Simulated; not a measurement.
## Ca2AsI: what symmetry allows forces and stress to be

```
Ca As I
1.0
     2.19237    1.26576    7.52072
    -2.19237    1.26576    7.52072
     0.00000   -2.53153    7.52072
Ca As I
2 1 1
Direct
  0.22496 0.22496 0.22496
  0.77504 0.77504 0.77504
  0.50000 0.50000 0.50000
  0.00000 0.00000 0.00000
```

All numbers below come from DFT PBE, scalar-relativistic, plane waves, PAW.

Cutoff 420 eV; k points 9×9×9 on the computed 4-atom cell (Γ-centred); Gaussian smearing, width 0.02 eV; no spin polarisation.

This distorted cell has space group R-3m, with 12 operations.

**Question.** Without a calculation: in which directions can each atom feel a force?

**Answer.** A force must be left unchanged by every operation that keeps its atom in place, so it lies in the space that those operations leave fixed. Atoms that the group maps onto each other feel forces of one size.
```
atom site symmetry operations at the site equivalent to atom allowed force (Cartesian)
 Ca1             3m                       6                   1   along (0.00, 0.00, 1.00)
 Ca2             3m                       6                   1   along (0.00, 0.00, 1.00)
 As3            -3m                      12                   3                       none
  I4            -3m                      12                   4                       none
```

That leaves 1 independent force component of 12. A relaxation in this cell that keeps the symmetry moves the atoms in these directions alone.

**Question.** And the stress tensor?

**Answer.** It must be invariant under the point group, which leaves 2 independent components: yz, xz, xy vanish; xx = yy.

**Question.** Do the computed values obey this?

**Answer.** Yes. Forces (eV/Å):
```
Ca1  0.000  0.000  1.045
Ca2  0.000  0.000 -1.045
As3  0.000  0.000  0.000
I4   0.000  0.000  0.000
```

Stress (GPa, compression positive, xx yy zz yz xz xy): 1.68 1.68 1.56 0.00 0.00 0.00. The program imposes the same operations on density, forces and stress, so this confirms the analysis and is no independent test of the calculation.

The PBE single point behind this (4 atoms in its input) took 12 s of wall time on one thread (processor not recorded). The program was a development build.
